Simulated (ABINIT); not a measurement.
Crystal: FeB2.

```
CELL_PARAMETERS angstrom
3.04500 0.00000 0.00000
-1.52250 2.63705 0.00000
0.00000 0.00000 3.03500
ATOMIC_POSITIONS crystal
Fe 0.00000 0.00000 0.00000
B 0.66667 0.33333 0.50000
B 0.33333 0.66667 0.50000
```

Base run:

| Quantity | Value |
| --- | --- |
| Program | ABINIT 10.8.3 (patched build) |
| Functional | LDA |
| Potentials or basis | PseudoDojo NC SR LDA v0.4.1 standard |
| Cutoff | 1252 eV |
| k mesh | 8 × 8 × 7 |
| Occupations | fermi-dirac, width 0.05 eV |
| Spin | collinear spin, ferromagnetic start |
| Starting moments | [3.0, 0.0, 0.0] μB |

Its results: pressure -27.4 GPa; net moment 1.90 μB per cell; site moments Fe +1.79; B +0.05 μB.

**Question.** The run is repeated on the same cell with these changes: k mesh from 8 × 8 × 7 to 12 × 12 × 10, shifted. What comes out?

**Answer.** Pressure -26.5 GPa; net moment 2.03 μB per cell; site moments Fe +1.88; B +0.07 μB.

Caveats: so large a pressure means that the cell lies far from this level's equilibrium, or that cutoff or potentials fall short; a cell with one magnetic atom can't hold antiferromagnetic order, which such compounds often take.

Of two timed runs behind this (inputs of 3 atoms), the shorter took 29 s of wall time and the longer 2.8 min, on 4 MPI ranks of Arm Neoverse V2. For example: LDA single point, 29 s. The hosts were shared, so the times are rough.
